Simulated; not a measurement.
**CuAsSe2: further runs on the relaxed cell**

The task, for CuAsSe2: repeat the electronic structure at other levels of theory.

Computed with an electronic-structure code (DFT PBE, scalar-relativistic, plane waves, PAW, unless a step's input says otherwise).

1 further run of the same task is left out (set aside as unsound or not needed).

**1. The starting structure**

Symmetry: R3m, No. 160, trigonal system. Conventional cell: a = 4.392 Å, b = 4.392 Å, c = 17.621 Å, α = 90.00°, β = 90.00°, γ = 120.00°. Cu (site symmetry 3m) has 4 Se at 2.44 to 2.58 Å as nearest neighbours. As (site symmetry 3m) is surrounded by 4 Se at 2.40 to 2.59 Å. Around Se (site symmetry 3m) lie 1 As at 2.40 Å and 3 Cu at 2.58 Å. Se (site symmetry 3m) is surrounded by 1 Cu at 2.44 Å and 3 As at 2.59 Å.

Coordinates:

```cif
data_structure
_symmetry_space_group_name_H-M 'P 1'
_symmetry_Int_Tables_number 1
_cell_length_a 6.3976
_cell_length_b 6.3976
_cell_length_c 6.3976
_cell_angle_alpha 40.146
_cell_angle_beta 40.146
_cell_angle_gamma 40.146
_cell_volume 98.10
loop_
_atom_site_label
_atom_site_type_symbol
_atom_site_fract_x
_atom_site_fract_y
_atom_site_fract_z
_atom_site_occupancy
Cu1 Cu 0.50716 0.50716 0.50716 1
As1 As 0.00473 0.00473 0.00473 1
Se1 Se 0.86840 0.86840 0.86840 1
Se2 Se 0.36871 0.36871 0.36871 1
```

It goes back to an entry of the Materials Project, which need not be the stable form.

This cell was relaxed beforehand with the same method: volume 24.53 Å³/atom, gap on the mesh 0.37 eV.

**2. Level of theory: r2SCAN**

File input.yaml:

```yaml
crystal:
  lattice:
    - [2.1957741689, 1.2677308075, 5.8737839432]
    - [-2.1957741689, 1.2677308075, 5.8737839432]
    - [0.0, -2.535461615, 5.8737839432]
  atoms:
    - { symbol: Cu, position: [0.5071551947, 0.5071551947, 0.5071551947], spin: 1.0 }
    - { symbol: As, position: [0.0047345028, 0.0047345028, 0.0047345028] }
    - { symbol: Se, position: [0.8684025699, 0.8684025699, 0.8684025699] }
    - { symbol: Se, position: [0.3687077326, 0.3687077326, 0.3687077326] }
basis:
  ecutwfc: 500
kpoints:
  mp_grid: { grid: [9, 9, 9] }
  band_path:
    path:
      - [[0.0, 0.0, 0.0], [-0.5, -0.5, -0.5], [-0.5, -0.19772133, -0.80227867]]
      - [[-0.19772133, 0.19772133, -0.5], [0.0, 0.0, -0.5], [0.0, 0.0, 0.0], [0.0, 0.34886067, -0.34886067]]
      - [[-0.34886067, 0.0, -0.65113933], [-0.5, 0.0, -0.5], [0.0, 0.0, 0.0]]
    npoints: 14
hamiltonian:
  xc: r2scan
scf:
  occupations: { method: gaussian, width: 0.02 }
  n_extra_bands: 10
output:
  forces: true
  stress: true
  eigenvalues: true
  populations: true
  dos: { projected: true, de: 0.02, nscf_kmesh: { grid: [14, 14, 14] } }
  bader: true
  write_density: true
  write_potential: true
  elf: true
  volumetric_format: npy
magnetization:
  spin_polarized: true
```

On the command line:

```
$ dft run input.yaml --threads 1 --pin off --max-ram 2560MiB --backend cpu --events-out ev --progress --plain --runs-dir out
```

The program printed:

```text
Warning: RAYON_NUM_THREADS=1 ignored (pool sized by the plan → 1); use --threads N
basis.fft_grid_basis auto: the FFT boxes are laid along the combinations [[1, -1, 0], [0, 1, 0], [0, -1, 1]] of the cell's own vectors, 4.392, 6.398 and 4.392 Å long. The dense box has 36×48×36 points. Along the cell's own vectors, as sized, it would have 48×48×48, 1.78 times as many. Of the 6 symmetry operations that the crystal satisfies within crystal.symmetry.tolerance (time reversal apart; of a slab, those that keep its plane) the dense box along the cell's own vectors carries 6, and the one as laid loses 4 of those. basis.fft_grid_basis: typed keeps the cell's own vectors: state it where this run's energies or levels are differenced outside the engine with another run's, or held beside a run that keeps those vectors. Those combinations have planes normal to reciprocal vector 3, as the cell's own vectors have. Each planar average written beside output.write_density, output.write_potential has a row for each plane of the box: 36. The volumetric files lie along those combinations, not along the cell's own vectors: a cube or XSF file states them, and fields.json those of NumPy files.
scf.n_extra_bands = 10 over 33 filled bands (N_el = 66.0): the run solves 43 bands
Engine: dft, x86_64-unknown-linux-gnu
Pseudopotentials: kind: paw
Pseudopotential: Cu, paw, valence charge 19, recommended cutoff 500 eV (meta_gga), Cu.paw
Pseudopotential: As, paw, valence charge 15, recommended cutoff 500 eV (meta_gga), As.paw
Pseudopotential: Se, paw, valence charge 16, recommended cutoff 500 eV (meta_gga), Se.paw
Functional definition: r2SCAN
  parameter k0 = 0.174
  parameter k1 = 0.065
  parameter a1 = 4.9479
  exchange = r2scan_x(k0 = k0, k1 = k1, a1 = a1)
  correlation = r2scan_c
Crystal: 4 atoms, lattice volume = 98.103 Å³
Basis set: ecut = 500 eV, 2469 PW (Γ), FFT grids on a1−a2, a2, −a2+a3, exchange–correlation on 144×192×144 points (64 copies of the dense FFT grid, shifted against one another)
Bands: 43, of which v1, the nominal top of the filled ones, is band 33 counted from 1 (32 counted from 0)
Symmetry: 6 space group operations
Space group: R3m (ITA 160), of the structure as read, at distance tolerance 4.6e-5 Å
Magnetic group: BNS 160.65 (UNI 1295), of the structure as read, at distance tolerance 4.6e-5 Å
k-points: 85 of 729 (time reversal used)
Non-local potential: Cu, projectors of the file, l = 0: 3, l = 1: 2, l = 2: 3, l = 3: 1
Non-local potential: As, projectors of the file, l = 0: 2, l = 1: 2, l = 2: 3, l = 3: 1
Non-local potential: Se, projectors of the file, l = 0: 2, l = 1: 2, l = 2: 3, l = 3: 1
PAW form: soft (Blöchl's): semilocal exchange-correlation on the pseudo side does not see the compensation charge
PAW frozen core: Cu, regenerated for the run's functional (the file was generated under x = pbe(κ = 0.804, μ = 0.2195149727645171), c = pbe(β = 0.06672455060314922))
PAW frozen core: As, regenerated for the run's functional (the file was generated under x = pbe(κ = 0.804, μ = 0.2195149727645171), c = pbe(β = 0.06672455060314922))
PAW frozen core: Se, regenerated for the run's functional (the file was generated under x = pbe(κ = 0.804, μ = 0.2195149727645171), c = pbe(β = 0.06672455060314922))
PAW one-centre angular grid: Cu, 590 points (default); XC on 160 Gauss nodes
PAW one-centre angular grid: As, 590 points (default); XC on 160 Gauss nodes
PAW one-centre angular grid: Se, 590 points (default); XC on 160 Gauss nodes
Initial density: superposition of atomic densities (chi_scale 0.1, normalization cell, long waves kept (reshape's long-wave potential 0.06 eV rms))
Starting moments: Σ|m| = 1 μB on 1 of 4 sites
Initial wavefunctions: pseudopotential atomic-orbital guess
Functional: x = r2scan, c = r2scan; τ floored in thin density (d = 2e-4 eV/Å³)
SCF iter   1: F=—  HF=-22452.554880 eV  |F-HF|=—  |Δ(HF+E_count)|=         —  Δρ=6.23e-2 (↑3.27e-2 ↓6.23e-2)  dr2=3.21e0  dr2_τ=1.69e-2  dr2_m=1.81e0  M=0.000 μB ∫|m|=0.166 μB  β_m=0.30  ethr=3.10e-3  ⟨swp⟩=6.5  Hψ=27340  notcnv=0
preconditioner: auto → Resta (q_TF=auto, 2.554 Å⁻¹)  ε∞=4.1  [insulator: Δε(μ)=0.428 eV  Ē_g=11.297 eV  σ=0.020 eV  W_gap=1.00  n_scr=28 (ndim 8)  ℏωp=19.8 eV  f_vac=0.100  D(μ)=0.00/eV (n_scr^D=0)  ε∞_Penn≈4.1]
spin=Collinear: Resta preconditioning applied to the charge; magnetization (m = ρ↑ − ρ↓) channel mixes plain (no charge-response kernel on spin).
SCF iter   2: F=—  HF=-22452.196173 eV  |F-HF|=—  |Δ(HF+E_count)|=   3.59e-1  Δρ=3.48e-2 (↑3.48e-2 ↓3.15e-2)  dr2=9.32e-1  dr2_τ=6.25e-3  dr2_m=8.82e-1  M=0.000 μB ∫|m|=0.171 μB  β_m=0.30  ethr=3.10e-3  ⟨swp⟩=2.0  Hψ=10411  notcnv=0  defer=939  κ⁻¹=1.0e0(r=1)
SCF iter   3: F=—  HF=-22452.102287 eV  |F-HF|=—  |Δ(HF+E_count)|=   9.39e-2  Δρ=2.42e-2 (↑2.38e-2 ↓2.42e-2)  dr2=3.07e-1  dr2_τ=3.49e-3  dr2_m=4.76e-1  M=0.000 μB ∫|m|=0.138 μB  β_m=0.30  ethr=1.41e-3  ⟨swp⟩=2.0  Hψ=9604  notcnv=0  defer=962  κ⁻¹=1.2e-1(r=2)
SCF iter   4: F=—  HF=-22452.104474 eV  |F-HF|=—  |Δ(HF+E_count)|=   2.19e-3  Δρ=2.06e-2 (↑2.06e-2 ↓1.29e-2)  dr2=7.50e-2  dr2_τ=1.91e-3  dr2_m=2.42e-1  M=0.000 μB ∫|m|=0.130 μB  β_m=0.30  ethr=4.65e-4  ⟨swp⟩=2.7  Hψ=9206  notcnv=0  defer=962  κ⁻¹=5.8e-3(r=3)
SCF iter   5: F=—  HF=-22452.129151 eV  |F-HF|=—  |Δ(HF+E_count)|=   2.47e-2  Δρ=1.47e-2 (↑1.08e-2 ↓1.47e-2)  dr2=2.53e-2  dr2_τ=1.00e-3  dr2_m=1.45e-1  M=0.000 μB ∫|m|=0.092 μB  β_m=0.30  ethr=1.14e-4  ⟨swp⟩=2.2  Hψ=10798  notcnv=0  defer=938  κ⁻¹=1.4e-3(r=4)
SCF iter   6: F=—  HF=-22452.135404 eV  |F-HF|=—  |Δ(HF+E_count)|=   6.25e-3  Δρ=1.05e-2 (↑1.05e-2 ↓8.19e-3)  dr2=7.22e-3  dr2_τ=5.07e-4  dr2_m=7.78e-2  M=0.000 μB ∫|m|=0.079 μB  β_m=0.30  ethr=3.84e-5  ⟨swp⟩=2.3  Hψ=10799  notcnv=0  defer=938  κ⁻¹=1.3e-4(r=5)
SCF iter   7: F=—  HF=-22452.140679 eV  |F-HF|=—  |Δ(HF+E_count)|=   5.27e-3  Δρ=7.77e-3 (↑6.54e-3 ↓7.77e-3)  dr2=1.56e-3  dr2_τ=2.99e-4  dr2_m=4.60e-2  M=0.000 μB ∫|m|=0.060 μB  β_m=0.30  ethr=1.09e-5  ⟨swp⟩=2.1  Hψ=11570  notcnv=0  defer=927
Mixer restart at iter 7: flushing history
spin-set hold released at iteration 7 (site moments contracting): the magnetisation degrees of freedom join the quasi-Newton model from the next iteration; the mixer history was flushed
SCF iter   8: F=—  HF=-22452.143949 eV  |F-HF|=—  |Δ(HF+E_count)|=   3.27e-3  Δρ=5.52e-3 (↑5.30e-3 ↓5.52e-3)  dr2=2.89e-4  dr2_τ=1.69e-4  dr2_m=2.63e-2  M=0.000 μB ∫|m|=0.050 μB  β_m=0.30  ethr=2.36e-6  ⟨swp⟩=1.5  Hψ=8568  notcnv=0  defer=923  κ⁻¹=1.0e0(r=1)
SCF iter   9: F=—  HF=-22452.148464 eV  |F-HF|=—  |Δ(HF+E_count)|=   4.51e-3  Δρ=1.34e-3 (↑3.68e-4 ↓1.34e-3)  dr2=7.11e-4  dr2_τ=7.18e-6  dr2_m=6.50e-4  M=0.000 μB ∫|m|=0.020 μB  β_m=0.30  ethr=4.38e-7  ⟨swp⟩=2.3  Hψ=12834  notcnv=0  defer=923  κ⁻¹=4.4e-2(r=2)
[... 1 line left out ...]
SCF iter  11: F=—  HF=-22452.148556 eV  |F-HF|=—  |Δ(HF+E_count)|=   7.74e-5  Δρ=1.04e-4 (↑1.04e-4 ↓7.57e-5)  dr2=1.23e-5  dr2_τ=4.32e-8  dr2_m=4.94e-6  M=0.000 μB ∫|m|=0.009 μB  β_m=0.30  ethr=3.96e-8  ⟨swp⟩=2.0  Hψ=11995  notcnv=0  defer=923  κ⁻¹=7.5e-5(r=4)
SCF iter  12: F=—  HF=-22452.148590 eV  |F-HF|=—  |Δ(HF+E_count)|=   3.44e-5  Δρ=6.09e-5 (↑6.09e-5 ↓4.34e-5)  dr2=4.99e-6  dr2_τ=1.46e-8  dr2_m=1.14e-6  M=0.000 μB ∫|m|=0.005 μB  β_m=0.30  ethr=1.87e-8  ⟨swp⟩=2.0  Hψ=11992  notcnv=0  defer=923  κ⁻¹=2.0e-5(r=5)
SCF iter  13: F=—  HF=-22452.148592 eV  |F-HF|=—  |Δ(HF+E_count)|=   1.92e-6  Δρ=3.25e-5 (↑2.97e-5 ↓3.25e-5)  dr2=1.40e-6  dr2_τ=4.67e-9  dr2_m=5.63e-7  M=0.000 μB ∫|m|=0.003 μB  β_m=0.30  ethr=7.56e-9  ⟨swp⟩=2.0  Hψ=9594  notcnv=0  defer=923  κ⁻¹=5.0e-6(r=6)
SCF iter  14: F=—  HF=-22452.148594 eV  |F-HF|=—  |Δ(HF+E_count)|=   2.08e-6  Δρ=1.72e-5 (↑1.72e-5 ↓1.43e-5)  dr2=5.04e-7  dr2_τ=6.70e-10  dr2_m=5.37e-8  M=0.000 μB ∫|m|=0.001 μB  β_m=0.30  ethr=2.12e-9  ⟨swp⟩=2.1  Hψ=11169  notcnv=0  defer=923  κ⁻¹=2.6e-7(r=7)
SCF iter  15: F=—  HF=-22452.148594 eV  |F-HF|=—  |Δ(HF+E_count)|=   1.94e-7  Δρ=1.21e-5 (↑1.21e-5 ↓1.05e-5)  dr2=2.72e-7  dr2_τ=3.68e-10  dr2_m=2.43e-8  M=0.000 μB ∫|m|=0.001 μB  β_m=0.30  ethr=7.63e-10  ⟨swp⟩=1.6  Hψ=7162  notcnv=0  defer=923  κ⁻¹=1.8e-7(r=8)
SCF iter  16: F=—  HF=-22452.148594 eV  |F-HF|=—  |Δ(HF+E_count)|=   9.27e-8  Δρ=2.70e-6 (↑2.19e-6 ↓2.70e-6)  dr2=5.85e-9  dr2_τ=3.39e-11  dr2_m=3.77e-9  M=0.000 μB ∫|m|=0.000 μB  β_m=0.30  ethr=1.52e-10  ⟨swp⟩=12.0  Hψ=50633  notcnv=0  κ⁻¹=9.2e-9(r=8)
SCF iter  17: F=—  HF=-22452.148594 eV  |F-HF|=—  |Δ(HF+E_count)|=   1.76e-8  Δρ=1.93e-6 (↑1.46e-6 ↓1.93e-6)  dr2=5.36e-9  dr2_τ=1.06e-11  dr2_m=1.03e-9  M=0.000 μB ∫|m|=0.000 μB  β_m=0.30  ethr=8.86e-12  ⟨swp⟩=7.0  Hψ=36355  notcnv=0  κ⁻¹=4.7e-8(r=8)
SCF iter  18: F=—  HF=-22452.148594 eV  |F-HF|=—  |Δ(HF+E_count)|=   6.99e-9  Δρ=1.90e-6 (↑1.90e-6 ↓1.81e-6)  dr2=9.79e-9  dr2_τ=9.48e-12  dr2_m=2.77e-10  M=0.000 μB ∫|m|=0.000 μB  β_m=0.30  ethr=8.12e-12  ⟨swp⟩=6.2  Hψ=32640  notcnv=0  κ⁻¹=5.2e-6(r=8)
SCF iter  19: F=—  HF=-22452.148594 eV  |F-HF|=—  |Δ(HF+E_count)|=  2.73e-10  Δρ=4.93e-7 (↑4.12e-7 ↓4.93e-7)  dr2=4.16e-10  dr2_τ=1.17e-12  dr2_m=8.29e-11  M=0.000 μB ∫|m|=0.000 μB  β_m=0.30  ethr=8.12e-12  ⟨swp⟩=6.0  Hψ=31865  notcnv=0  κ⁻¹=1.3e-5(r=8)
SCF iter  20: F=-22452.148594 eV  HF=-22452.148594 eV  |F-HF|=1.02e-10  |Δ(HF+E_count)|=  1.46e-10  Δρ=2.34e-7 (↑1.97e-7 ↓2.34e-7)  dr2=4.30e-11  dr2_τ=3.28e-13  dr2_m=3.04e-11  M=0.000 μB ∫|m|=0.000 μB  ethr=1.00e-12  ⟨swp⟩=6.0  Hψ=29943  notcnv=0
SCF 1 converged in 20 iterations: F = -22452.148594 eV  dr2 = 4.30e-11
WARN: the starting moments were not kept: the SCF closed with an absolute magnetisation of 2.1e-5 μB, where they sum to 1 μB in size (1 site). That is at most 0.1 of that sum. Measured as dr2_m measures the in/out step, that magnetisation stands 4.6e-11 eV from none, at or under the dr2_threshold of 1.0e-7 eV: it is no larger than a step whose dr2_m would equal this threshold. The system may hold no moment; this SCF shows only that its start led to no more than that. To try another start: raise the starting moments (crystal.atoms[].spin, magnetization.per_species, magnetization.initial_magnetization, or on a non-collinear deck that types none of these the spinor_matrix: blocks that start its atoms; where the total moment is fixed, keep their sum and leave initial_magnetization as it is; typed ones take the place of any that the run laid by itself, positive ones on a crystal's lanthanoids without a Hubbard term where scf.initial_density.shell_occupations: [] is typed) or, if the notice of its spin-set hold's release reads "site moments contracting" or "site moments show no strong build", lengthen the hold (scf.mixing.spin_hold: { on: { confirm: 4 } }). Each may lead to a state that holds a moment. A second SCF, from the converged charge density, with the starting moments and any scf.initial_density.shell_occupations laid on it anew, would have followed, and was not run: the deck does not ask for one (magnetization.retry_lost_moments is false, the default). To let it run, set magnetization.retry_lost_moments: true and run the deck again, where that key's refused combinations let it; where memory then withholds it, that run's warning says so.
this state was not tested for a lower state beside it, because the mixer in use, unlike msr1, does not test its closes by its own steps (another_mixer; see scf.mixing.algorithm and scf.lower_state_search)
NSCF: frozen V_eff on 101 k-points
NSCF: frozen V_eff on 288 k-points
SCF converged after 20 iterations
Magnetization: 0.0000 μB (33.0000 up, 33.0000 down)
Absolute magnetization: 0.0000 μB (∫|ρ↑−ρ↓|, with the PAW one-centre terms)
Spin contamination: 0.0000 ħ² per cell (⟨S²⟩ above its minimum at these occupations)
Per-site moments (μB) at R_I (Å): [(1.2843091685018943e-6, 1.0063479688264663), (-3.5334573582409523e-6, 0.9909705940366317), (-4.873791996971452e-7, 0.9909705940366317), (4.51328170005152e-6, 1.0063479688264663)]
Free energy (F): -22452.148594 eV
Harris-Foulkes:  -22452.148594 eV  (|F-HF|=1.02e-10)
Internal energy: -22452.148594 eV  (E = F + TS)
E sigma→0 (E₀):  -22452.148594 eV
Fermi energy:    8.208642 eV
--- Per-component energies (eV) ---
  E_band       = -1639.021071
  E_kinetic    = 635.704105
  E_local      = -12586.982308  (includes V_loc(G=0)·N_el)
  E_nonlocal   = -1451.416154
  E_hartree    = 6016.458208
  E_xc         = -350.404212
  E_vxc        = -414.906811  (∫ρ·V_xc dr)
  E_paw        = -7386.826180  (= ΣΔE_a)
  E_vpaw       = 122.017766  (= ΣTr[D̂ρ^β])
  E_aug_tail   = -0.000283  (compensation charges beyond the density's cutoff)
  E_vtau       = 23.645606  (kinetic-family band-sum trace: ∫τ·v_τ [+ j·A + Jᵃ·Aᵃ] dr)
  E_ewald      = -7323.393714
  E_core_change = -5.288056  (= ΣΔE_core)
  E_smearing   = -0.000000  (= −TS)
  E_closure    = -0.000000  (closes the sum)
  Σ components = -22452.148594   (vs F -22452.148594, Δ=0.00e0)
--- Forces (eV/Å), atoms counted from 1 ---
  atom   1  Cu     0.00000000    -0.00000000    -0.05929709
  atom   2  As     0.00000000     0.00000000    -0.15617604
  atom   3  Se     0.00000000     0.00000000     0.23922898
  atom   4  Se     0.00000000    -0.00000000    -0.02375676
  max |Σ_I F_I| component: 9.11e-7 eV/Å
--- Stress (GPa, compression-positive) ---
       -1.341893       0.000000      -0.000000
        0.000000      -1.341893      -0.000000
       -0.000000      -0.000000      -2.261079
  P = ⅓ Tr σ = -1.6483 GPa (-16.483 kbar)
--- Band table (eV; the first three rows and the last of 170) ---
  k-point 0 ↑: bands = ["-107.5223", "-63.4388", "-63.3522", "-63.3522", "-41.5102", "-41.5102", "-41.3884", "-41.3884", "-41.3537", "-41.1117", "-41.0612", "-41.0612", "-40.9358", "-40.9358", "-29.7610", "-29.7610", "-29.7067", "-29.7067", "-29.7034", "-8.0279", "-5.8038", "-1.6254", "2.9403", "3.2580", "3.2580", "4.5278", "4.5278", "4.7910", "5.9440", "5.9440", "7.2553", "7.5746", "7.5746", "8.4754", "8.4754", "9.4196", "11.0229", "13.2622", "13.2622", "14.3750", "15.6862", "17.7973", "17.7973"]
[... 3 lines left out ...]
--- Löwdin populations: 4 sites ---
  site symbol       q [e]    m [muB]
     0     Cu     18.4218     0.0000
     1     As     14.7076    -0.0000
     2     Se     16.4475    -0.0000
     3     Se     16.1802     0.0000
  spilling = 0.003682 (of n_electrons = 66.000000)
--- Bader charges: 4 sites ---
  site symbol  charge [e]  shift [e]    m [muB]
     0     Cu      0.4499     0.0026     0.0000
     1     As      0.4922     0.0024     0.0000
     2     Se     -0.5544     0.0034     0.0000
     3     Se     -0.3877     0.0016     0.0000
  estimated error of the sums over rays = 3.7e-4 e
```

Wall time 8.9 min (1 thread of an x86-64 CPU, shared host); peak memory 1.7 GiB.

By site:

```csv
atom,Löwdin electrons,Bader charge (e),Bader volume (Å³)
Cu1,18.42,+0.45,17.2
As2,14.71,+0.49,22.4
Se3,16.45,-0.55,30.5
Se4,16.18,-0.39,28.0
```

The Löwdin counts miss 0.24 of the 66 electrons, which the atomic orbitals do not span, so they are no charges.

From bands.tsv, the levels nearest the gap at the path's corners, in eV from the valence-band top:

```
point  band 32 up  band 32 dn  band 33 up  band 33 dn  band 34 up  band 34 dn  band 35 up  band 35 dn
    Γ       -0.42       -0.42       -0.42       -0.42        0.49        0.49        0.49        0.49
    T       -0.80       -0.80       -0.80       -0.80        0.96        0.96        0.96        0.96
   H2       -1.15       -1.15       -0.16       -0.16        0.70        0.70        2.00        2.00
   H0       -1.15       -1.15       -0.16       -0.16        0.70        0.70        2.00        2.00
    L       -1.48       -1.48       -1.23       -1.23        2.18        2.18        3.01        3.01
    Γ       -0.42       -0.42       -0.42       -0.42        0.49        0.49        0.49        0.49
   S0       -1.21       -1.21       -0.06       -0.06        0.77        0.77        2.00        2.00
   S2       -1.21       -1.21       -0.06       -0.06        0.77        0.77        2.00        2.00
    F       -1.19       -1.19       -0.77       -0.77        1.01        1.01        2.70        2.70
    Γ       -0.42       -0.42       -0.42       -0.42        0.49        0.49        0.49        0.49
```

Highest filled and lowest empty level along the path:

```
distance (1/Å)  highest filled (eV)  lowest empty (eV)
          0.00                -0.42               0.49
          0.15                -0.51               0.60
          0.31                -0.68               0.80
          0.46                -0.79               0.94
          0.66                -0.79               0.88
          0.91                -0.87               0.52
          1.15                -0.90               0.40
          1.40                -0.16               0.70
          1.52                -0.02               0.88
          1.68                -0.65               1.48
          1.84                -1.15               2.06
          2.03                -1.22               2.16
          2.27                -1.15               1.52
          2.51                -0.76               0.76
          2.75                -0.43               0.50
          3.02                -0.53               0.63
          3.31                -0.87               0.95
          3.60                -0.58               1.19
          3.81                -0.06               0.77
          3.93                -0.71               0.98
          4.06                -0.88               1.07
          4.18                -0.79               1.02
          4.37                -0.82               1.16
          4.63                -0.86               1.28
          4.88                -0.53               0.68
          5.14                -0.42               0.49
```

Counts of states by energy window (eV from the valence-band top), total and by projection:

```
from  to  total  Cu 4s  Cu 3d  As 4p  Se 4p
  -8  -7   0.00   0.00   0.00   0.00   0.00
  -7  -6   0.59   0.02   0.01   0.23   0.32
  -6  -5   3.18   0.13   0.09   1.00   1.89
  -5  -4   2.56   0.20   0.18   0.44   1.66
  -4  -3   3.93   0.05   1.28   0.14   2.36
  -3  -2   2.49   0.00   1.64   0.20   0.45
  -2  -1   7.21   0.03   5.69   0.31   0.95
  -1   0   2.05   0.01   0.90   0.17   0.84
   0   1   1.10   0.01   0.05   0.52   0.38
   1   2   1.50   0.03   0.04   0.67   0.55
   2   3   2.72   0.19   0.03   1.17   0.93
   3   4   2.02   0.51   0.02   0.45   0.58
   4   5   0.66   0.29   0.00   0.02   0.14
   5   6   1.93   0.06   0.00   0.04   0.09
```

Below -8 eV lie 44 or so more states.

Axes a, b and c in the maps are those of this run's conventional cell (a, b, c = 4.392, 4.392, 17.621 Å).

Density in a lattice plane of the grid's cell (edges 4.39 and 17.62 Å, at 0.000 of the third edge), which holds Cu and As and Se.

Ten even steps from '0' (0.01 e/Å³) to '9' (60.28 e/Å³):
```
000000
000000
300000
000000
000000
000000
000000
000000
000000
900000
000000
000000
300000
000000
000000
000000
000000
000000
000000
500000
```
Columns run along the first of these edges and rows up along the second, over one cell in 6 and 20 even steps from the bottom left corner. Atoms in the plane (fractional): Cu at (0.00, 0.51), As at (0.00, 0.00), Se at (0.00, 0.87), Se at (0.00, 0.37).

ELF in the same plane.

Ten even steps from '0' (0.01) to '9' (0.91):
```
750005
574047
384148
651115
001210
003530
002420
101110
215751
923632
220002
782128
484548
851215
002420
004650
001210
200100
873637
463536
```
Columns run along the first of these edges and rows up along the second, over one cell in 6 and 20 even steps from the bottom left corner. Atoms in the plane (fractional): Cu at (0.00, 0.51), As at (0.00, 0.00), Se at (0.00, 0.87), Se at (0.00, 0.37).

Both are smooth fields of the valence electrons: close to the nuclei they are not physical.

Outside the cores ELF peaks at 0.85 on the Se–Cu line, 0.9 Å from Se; 0.84 beside Se, off the lines to its neighbours, 0.9 Å from Se; 0.76 beside As, off the lines to its neighbours, 0.9 Å from As.

(Part 1 of 3 ends here.)
